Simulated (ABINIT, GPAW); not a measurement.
This is a calculation of CrN for GPAW 26.7.0 (ASE script). Atoms were shifted at random by some hundredths of an Å from the given cell, which wasn't relaxed again for these runs. The cell comes from a database or a generator and needn't be the stable form of this composition.

File run.py:

```python
from ase import Atoms
from ase.dft.bandgap import bandgap
from ase.io import write
from ase.units import GPa
from gpaw import GPAW, PW, setup_paths

setup_paths.insert(0, '.')

atoms = Atoms(['Cr', 'N'],
              cell=[[0.0, 2.19985822, 2.19985822],
                    [2.19985822, 0.0, 2.19985822],
                    [2.19985822, 2.19985822, 0.0]],
              scaled_positions=[[0.758242, 0.767173, 0.738927],
                                [0.005936, -0.009932, 0.007868]],
              pbc=True)
atoms.set_initial_magnetic_moments([3.0, 0.0])

calc = GPAW(mode=PW(800),
            xc='PBEsol',
            kpts={'size': (10, 10, 10), 'gamma': True},
            occupations={'name': 'fermi-dirac', 'width': 0.05},
            nbands=15,
            convergence={'density': 1e-05, 'energy': 1e-05},
            maxiter=150,
            txt='gpaw.txt')
atoms.calc = calc
energy = atoms.get_potential_energy()
forces = atoms.get_forces()
stress = atoms.get_stress()
calc.write('gs.gpw')
write('result.traj', atoms)
print(f'Energy: {energy:.6f} eV')
print('Forces (eV/A):')
print(forces.round(4))
print('Stress (GPa):', (stress / GPa).round(3))
print('Moments:', calc.get_magnetic_moments().round(3))
print('Fermi level:', round(calc.get_fermi_level(), 4), 'eV')
print(f'Gap: {bandgap(calc)[0]:.4f} eV, direct: {bandgap(calc, direct=True)[0]:.4f} eV')
```

Potentials or basis: PAW data sets generated in the run's folder for this functional, pw.

Command:

```sh
$ gpaw-setup -f PBEsol Cr N
$ OMP_NUM_THREADS=1 python run.py
```

Translate it to ABINIT 10.8.3 (patched build). Potentials or basis there: PseudoDojo NC SR PBEsol v0.4.1 standard, cutoff 1279 eV.

As run (cutoffs and basis follow the program's own potentials, and thresholds, step limits or extra output files can differ):

Contents of run.abi:

```
# Pseudopotentials
pp_dirpath "./"
pseudos "Cr.upf, N.upf"

# Structure
acell 3*1.0 Angstrom
rprim
     0.0000000000     2.1998582200     2.1998582200
     2.1998582200     0.0000000000     2.1998582200
     2.1998582200     2.1998582200     0.0000000000
ntypat 2
znucl 24 7
natom 2
typat 1 2
xcart
     6.2610528135     6.2239254895     6.3413477707
    -0.0085803154     0.0573850163    -0.0166118897
chkprim 0
chksymtnons 0
tolsym 1.0e-6

# Plane-wave basis
ecut 1278.935154 eV

# k points
kptopt 1
ngkpt 10 10 10
nshiftk 1
shiftk 0.0 0.0 0.0

# Exchange and correlation
ixc -116133

# Bands and occupations
nband 15
occopt 3
tsmear 0.05 eV

# Spin
nsppol 2
spinat
     0.0000000000     0.0000000000     3.0000000000
     0.0000000000     0.0000000000     0.0000000000

# SCF cycle
nstep 100
tolvrs 1.0e-10

# Output
iomode 3
prtwf 0
prteig 0
prtebands 0
prtden 1
prtvha 1
prtvclmb 1
prtpot 1
```

Potentials or basis: PseudoDojo NC SR PBEsol v0.4.1 standard.

The run is started by

```sh
$ mpirun --bind-to none -np 4 abinit run.abi > log 2>&1
```

Both were run:

|  | GPAW | ABINIT |
| --- | --- | --- |
| Pressure | -5.1 GPa | -8.0 GPa |
| Largest force | 0.948 eV/Å | 0.875 eV/Å |
| Net moment | 1.86 μB per cell | 1.91 μB per cell |

The potentials hold 11 and 19 valence electrons a cell.

The magnetic state is the one that the start led to; the real crystal's order can differ.

Pressure is positive in compression.

Wall times with 2 atoms in the input: PBEsol single point in GPAW, 8.4 min on one thread of Arm Neoverse V1. The times give a sense of scale. The hosts were shared, so the times are rough.
